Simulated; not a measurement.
## SrEu3Cu4Te4F4: what a change of basis.ecutwfc, scf.max_iter does

Level of theory: PBE+U (Eu 7 eV, Cu 5 eV), collinear spin, scalar-relativistic; plane waves to 420 eV (PAW set soft_2), k-mesh 4×4×2. These are the settings of the reference run.

Cell:

```
cell
1.0
    -4.2687   -4.2678    0.0005
     4.2693   -4.2684    0.0001
    -0.0004   -0.0007    9.3589
Cu Eu Sr F Te
4 3 1 4 4
Direct
  0.9983 0.4999 0.4997
  0.5011 0.0029 0.4997
  0.9981 0.0025 0.4997
  0.5009 0.4996 0.4997
  0.2495 0.7512 0.1498
  0.7496 0.7513 0.8498
  0.2496 0.2513 0.8499
  0.7496 0.2512 0.1440
  0.4998 0.5010 0.0002
  0.9993 0.0015 0.0002
  0.9993 0.5010 0.0001
  0.4998 0.0015 0.0001
  0.2495 0.2512 0.3248
  0.7495 0.7512 0.3248
  0.2497 0.7513 0.6751
  0.7497 0.2513 0.6773
```

The reference run of this cell is solved again as a single point with these keys changed:

| key | reference run | changed run |
| --- | --- | --- |
| basis.ecutwfc | 420 | 80 eV |
| scf.max_iter | not typed | 80 |

**Question.** How does the changed run end?

**Answer.** 

| quantity | reference run | changed run |
| --- | --- | --- |
| energy, changed less reference (meV an atom) | 0 | 492737.5 |
| pressure (GPa) | 0.0 | -179.4 |
| largest force (eV/Å) | 0.01 | 13.86 |
| gap on the mesh (eV) | 1.83 | 0.00 |
| moment of the cell (μB) | 7.00 | 0.54 |

The energy moves by 492738 meV an atom (7883.80 eV for the cell). It took 51 iterations. The change was made on purpose as a fault (a cutoff far too low); the changed values aren't properties of SrEu3Cu4Te4F4.

Caveats: the reference run: open f or d shells may hold a state above the lowest; a single point, atoms not relaxed again; semilocal functionals make gaps too small and can close them; the changed cutoff lies under the advised one, so the shift is an error of the basis.

Run times: of two timed runs behind this (inputs of 16 atoms), the shorter took 48 s of wall time and the longer 8 min, on 8 threads of Arm Neoverse N1 or Arm Neoverse V2. For example: PBE+U cell relaxation, 8 min. Launch command: `dft run input.yaml --threads 8 --pin off --max-ram 14336MiB --backend cpu --events-out ev --progress --plain --runs-dir out`. The hosts were shared with other jobs. The program was a development build.
